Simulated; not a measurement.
The system is TlBr.

```
CELL_PARAMETERS angstrom
3.98000 0.00000 0.00000
0.00000 3.98000 0.00000
0.00000 0.00000 3.98000
ATOMIC_POSITIONS crystal
Tl 0.00000 0.00000 0.00000
Br 0.50000 0.50000 0.50000
```

* Program: an electronic-structure code
* Task: relaxation of cell and atoms
* Functional: LDA
* Potentials or basis: built-in PAW
* Cutoff: 420 eV (not typed: the program's choice for these potentials)
* k mesh: 7 × 7 × 7
* Occupations: fermi-dirac, width 0.05 eV
* Spin: no spin polarisation

At the start: volume 31.52 Å³/atom.

Question: How do energy, volume and symmetry change on relaxing?

Answer: It ends after 5 steps and the volume is 28.32 Å³/atom (-10.2 %); space group Pm-3m (No. 221, to 0.05 Å).

Step by step:
```
step  energy change (eV)  largest force (eV/Å)  volume (Å³)
   1              0.0000                0.0000        63.04
   2             -0.0537                0.0000        58.88
   3             -0.0625                0.0000        56.00
   4             -0.0630                0.0000        56.64
   5             -0.0619                0.0000        56.64
```

Final structure:
```xyz
2
Lattice="3.8405 0.0000 0.0000 0.0000 3.8405 0.0000 0.0000 0.0000 3.8405" Properties=species:S:1:pos:R:3 pbc="T T T"
Tl    0.0000    0.0000    0.0000
Br    1.9202    1.9202    1.9202
```

Caveat: the plane-wave basis is chosen anew once the cell has moved, so the energies of steps on either side of that aren't comparable; the volume moved by -10 % from the deposited cell, more than functionals usually miss; the PAW data sets come from PBE, with cores solved anew for the run's functional, which leaves a small shift of forces and pressure.

Time and hardware: the LDA cell relaxation behind this (2 atoms in its input) needed 6.7 s on 2 threads of Intel Xeon at 2.5 GHz (Skylake/Cascade Lake), with a peak memory of 0.33 GiB. Command: `dft run input.yaml --threads 2 --pin off --max-ram 5632MiB --backend cpu --events-out ev --progress --plain --runs-dir out`. The host was shared, and the program was a development build.
